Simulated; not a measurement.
**GaHCl₂: field gradients at two levels of theory**

Cell: a computed structure from the Materials Project (it need not be an observed phase), taken as it stands.

```cif
data_GaHCl2
_symmetry_space_group_name_H-M 'C2/c'
_symmetry_Int_Tables_number 15
_cell_length_a 6.3512
_cell_length_b 12.0119
_cell_length_c 10.0317
_cell_angle_alpha 90.000
_cell_angle_beta 91.924
_cell_angle_gamma 90.000
loop_
_atom_site_label
_atom_site_type_symbol
_atom_site_symmetry_multiplicity
_atom_site_Wyckoff_symbol
_atom_site_fract_x
_atom_site_fract_y
_atom_site_fract_z
Ga Ga 8 f 0.1949 0.1321 0.5770
H H 8 f 0.3656 0.0563 0.6353
Cl9 Cl 8 f 0.8572 0.1112 0.5847
Cl13 Cl 8 f 0.2557 0.1825 0.3577
```

One atom of each set is listed; the run and its k-mesh use a cell of 16 atoms with edges of 6.79, 6.79, 10.03 Å.

First run. Method: Kohn–Sham DFT, PBE, plane waves and PAW, scalar-relativistic, 420 eV cutoff, Γ-centred 5×5×3 k-points, Fermi–Dirac smearing 0.02 eV.

| site | V_zz (10²¹ V/m²) | η |
| --- | --- | --- |
| Ga | -18.63 | 0.44 |
| H | 1.24 | 0.01 |
| Cl9 | 18.49 | 0.16 |
| Cl13 | -14.53 | 0.36 |

Second run. The same atoms and settings, except that the functional is r2SCAN and the cutoff is 500 eV.

(1) What does the second run give?

## Answers

(1) 

```json
{"site": "Ga", "V_zz": "-19.31", "η": "0.43", "change of V_zz": "-0.68"}
{"site": "H", "V_zz": "1.22", "η": "0.01", "change of V_zz": "-0.02"}
{"site": "Cl9", "V_zz": "17.77", "η": "0.15", "change of V_zz": "-0.72"}
{"site": "Cl13", "V_zz": "-13.85", "η": "0.38", "change of V_zz": "+0.68"}
```

The largest change of V_zz is on Cl9, from 18.49 to 17.77. In per cent, |V_zz| changes by +4 on Ga, -1 on H, -5 to -4 on Cl (all sites that start above 0.5).

Time and hardware: of two timed runs behind this (inputs of 16 atoms), the shorter took 55 s of wall time and the longer 2.1 min, on one thread of Arm Neoverse V1. Launch command: `dft run input.yaml --threads 1 --pin off --max-ram 2560MiB --backend cpu --events-out ev --progress --plain --runs-dir out`. The hosts were shared, and the program was a development build.
